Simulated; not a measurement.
**CaHg: strain energy, fitted**

CaHg, Pm-3m, a = 3.800 Å. The structure is a Materials Project entry; whether it is the stable form wasn't checked. The program: PBE, PAW, 420 eV, Γ-centred 12×12×12 mesh on 2 atoms, Gaussian smearing 0.10 eV; no spin polarisation. Series: shear of c along a, cell held, atoms fixed by symmetry; x is the strain in per cent (engineering shear). y is the free energy over the unstrained cell, V0 = 27.425 Å³/atom. Symmetry makes y even in x.

| x (%) | y (meV/atom) |
| --- | --- |
| 0.0 | 0.00 |
| 2.0 | 0.86 |
| 4.0 | ? |
| 6.0 | 8.01 |
| 8.0 | 14.30 |
| 12.0 | 31.46 |

Question: Fit y = c2 x² + c4 x⁴ to the other rows, turn c2 into a modulus, and predict the missing energy.

Answer: Least squares on the rows shown. y = 0.22599 x² − 5.1949×10⁻⁵ x⁴. In eV per unit strain² c2 is 2.260; this is the shear stiffness (E = ½ C V0 γ²): 2 × 2.260 × 160.2 / (27.425) = 26 GPa. At x = 4.0 the fit asked for gives 3.60 meV/atom. The run gave 3.50 meV/atom, so the fit is 0.10 meV/atom too high, a small miss on the scale of the series.

Spin–orbit coupling is left out, which can shift energies with elements as heavy as these.

Timing: 6 of the runs behind this (PBE single point; inputs of 2 atoms) needed 4.4 to 31 s of wall time each (median 24 s), on one thread (processor not recorded). The program was a development build.
